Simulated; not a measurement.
Symmetry broken, then relaxed in ZnO

Computed with DFT LDA, scalar-relativistic, plane waves, PAW. The runs took a 420 eV cutoff, a Γ-centred 12×12×6 mesh and Gaussian smearing (0.05 eV). No spin polarisation. Energies are free energies at this smearing, counted from the undisturbed cell; pressure is positive in compression.

The undisturbed cell (relaxed at this level):

```yaml
crystal:
  lattice:
    - [3.18723, 0.00000, 0.00000]
    - [-1.59362, 2.76023, 0.00000]
    - [0.00000, 0.00000, 5.15206]
  atoms:
    - { symbol: Zn, position: [0.33333, 0.66667, 0.00182] }
    - { symbol: Zn, position: [0.66667, 0.33333, 0.50182] }
    - { symbol: O, position: [0.33333, 0.66667, 0.38028] }
    - { symbol: O, position: [0.66667, 0.33333, 0.88028] }
```

The atoms are displaced (Å, in the unstrained cell):

```csv
atom,ux,uy,uz
Zn1,0.188,0.201,0.195
Zn2,-0.063,-0.067,-0.065
O3,-0.063,-0.067,-0.065
O4,-0.063,-0.067,-0.065
```

Cell and atoms are then relaxed.

Q: Does the relaxation return to the undisturbed structure?

A: Yes (up to a choice of domain or origin): same space group and volume, and an energy 0.0 meV/atom from it. The disturbance itself cost 172.4 meV/atom. The final space group reads P6_3mc (tolerance 0.05 Å) and the volume changes by -0.01 %.

Final structure:

```xyz
4
Lattice="3.1867 -0.0001 0.0000 -1.5934 2.7599 0.0000 0.0000 0.0000 5.1530" Properties=species:S:1:pos:R:3 pbc="T T T"
Zn   -0.0001    1.8399    0.0097
Zn    1.5933    0.9200    2.5861
O     0.0000    1.8400    1.9592
O     1.5932    0.9198    4.5357
```

The relaxation, step by step (energy from the first step; small jumps at an unchanged geometry come where the plane waves are selected anew for the new cell):

```csv
step,ΔE (meV/atom),largest force component (eV/Å),pressure (GPa)
1,0.0,3.928,6.09
2,-83.5,2.281,3.29
3,-161.8,0.827,1.42
4,-172.5,0.010,0.37
5,-172.4,0.001,-0.04
6,-172.4,0.001,0.01
```

Wall time of the runs with 4 atoms in the input, where recorded: LDA single point (2 runs), 11 to 12 s each on 1 to 2 threads; LDA cell relaxation, 74 s on 2 threads. They ran on Arm Neoverse V1 or Intel Xeon 6975P-C (Granite Rapids). Launch command of the longest: `dft run input.yaml --threads 2 --pin off --max-ram 5120MiB --backend cpu --events-out ev --progress --plain --runs-dir out`. This isn't a like-for-like benchmark. The hosts were shared with other jobs. The program was a development build.
